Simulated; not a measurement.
Input of a run:

Contents of input.yaml:

```yaml
crystal:
  lattice:
    - [-2.139, 2.139, 4.915]
    - [2.139, -2.139, 4.915]
    - [2.139, 2.139, -4.915]
  atoms:
    - { symbol: Ir, position: [0.6553, 0.6553, 0.0] }
    - { symbol: La, position: [0.0, 0.0, 0.0] }
    - { symbol: Si, position: [0.4112, 0.4112, 0.0] }
    - { symbol: Si, position: [0.2615, 0.7615, 0.5] }
    - { symbol: Si, position: [0.7615, 0.2615, 0.5] }
hamiltonian:
  xc: pbesol
  pseudopotentials: { kind: paw }
  hubbard:
    sites:
      - { species: Ir, l: d, u_eff: 8.0 }
      - { species: La, l: f, u_eff: 8.0 }
kpoints:
  mp_grid: { grid: [9, 9, 9] }
scf:
  occupations: { method: fermi_dirac, width: 0.05 }
output:
  forces: true
  stress: true
  eigenvalues: true
relax:
  f_tol: 0.01
  max_steps: 40
  cell: { stress_tol: 0.05 }
```

Potentials or basis: built-in PAW.

Launch:

```sh
$ dft run input.yaml --threads 2 --pin off --max-ram 5632MiB --backend cpu --events-out ev --progress --plain --runs-dir out
```

Q: What does it give for the relaxed volume?

A: 17.92 Å³/atom.

Q: Estimate the relaxed cell.

A: a = 5.757 Å, b = 5.757 Å, c = 5.757 Å, α = 136.39°, β = 136.39°, γ = 63.38°.

Q: Predict the band gap on the k mesh.

A: None (metal or under the smearing width).

Final structure:
```
Ir La Si
1.0
    -2.13845    2.13845    4.89855
     2.13845   -2.13845    4.89855
     2.13845    2.13845   -4.89855
Ir La Si
1 1 3
Direct
  0.65523 0.65523 0.00000
  0.00094 0.00094 0.00000
  0.41072 0.41072 0.00000
  0.26131 0.76131 0.50000
  0.76131 0.26131 0.50000
```

Caveat: the magnetic or orbital state may not be the lowest; U without spin polarisation on a metal has little footing; the PAW data sets come from PBE, with cores solved anew for the run's functional, which leaves a small shift of forces and pressure; the U is typed as a test and isn't derived for this compound. The run has no spin-orbit coupling, so splittings on Ir, La are missing.

Timing: the PBEsol+U cell relaxation behind this (5 atoms in its input) took 83 s of wall time on 2 threads of Arm Neoverse V1, with a peak memory of 0.62 GiB. The host was shared, so the time is rough. The program was a development build.
